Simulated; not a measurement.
A plane-wave DFT run (scalar-relativistic PAW potentials unless the input names others): input and command.

```yaml
crystal:
  lattice:
    - [4.0200394256, 2.3209708445, 2.6318872008]
    - [-4.0200394256, 2.3209708445, 2.6318872008]
    - [0.0, -4.6419416891, 2.6318872008]
  atoms:
    - { symbol: Si, position: [0.7131492359, 0.2837818181, 0.5027500614] }
    - { symbol: Si, position: [0.5027500614, 0.7131492359, 0.2837818181] }
    - { symbol: Si, position: [0.2837818181, 0.5027500614, 0.7131492359] }
    - { symbol: O, position: [0.3057405812, 0.6870370624, 0.4926598462] }
    - { symbol: O, position: [0.4926598462, 0.3057405812, 0.6870370624] }
    - { symbol: O, position: [0.6870370624, 0.4926598462, 0.3057405812] }
    - { symbol: O, position: [-0.0040888149, 0.3436237654, 0.675587337] }
    - { symbol: O, position: [0.675587337, -0.0040888149, 0.3436237654] }
    - { symbol: O, position: [0.3436237654, 0.675587337, -0.0040888149] }
basis:
  ecutwfc: 420
kpoints:
  mp_grid: { grid: [6, 6, 6] }
hamiltonian:
  xc: pbe
  pseudopotentials: { kind: nc }
scf:
  occupations: { method: gaussian, width: 0.05 }
  max_iter: 100
output:
  forces: true
  eigenvalues: true
  stress: true
magnetization:
  spin_polarized: true
  spin_orbit: true
```

```bash
dft run input.yaml --threads 2 --pin off --max-ram 5120MiB --backend cpu --events-out ev --progress --plain --runs-dir out
```

Task: What will the program do with this input?

Result: The program refuses it, because of spin-orbit coupling on scalar files and without noncollinear: true (magnetization: not typed → {"spin_polarized": true, "spin_orbit": true}; hamiltonian.pseudopotentials: not typed → {"kind": "nc"}). Without those keys it is accepted.

Abridged log:
```
Error: 2 input errors — fix all and re-run
  1. inconsistent input (magnetization.spin_orbit, magnetization.noncollinear): true requires noncollinear: true — spin–orbit coupling acts on 2-spinor wavefunctions; set both flags
  2. inconsistent input (magnetization.spin_orbit, hamiltonian.pseudopotentials.kind): true requires a fully-relativistic hamiltonian.pseudopotentials.kind (nc_fr or paw_fr), or kind: all_electron without datasets and paw, which then solves Dirac's equation on LAPW. paw_fr resolves this project's PAW files (source: dft) by j as it reads them
```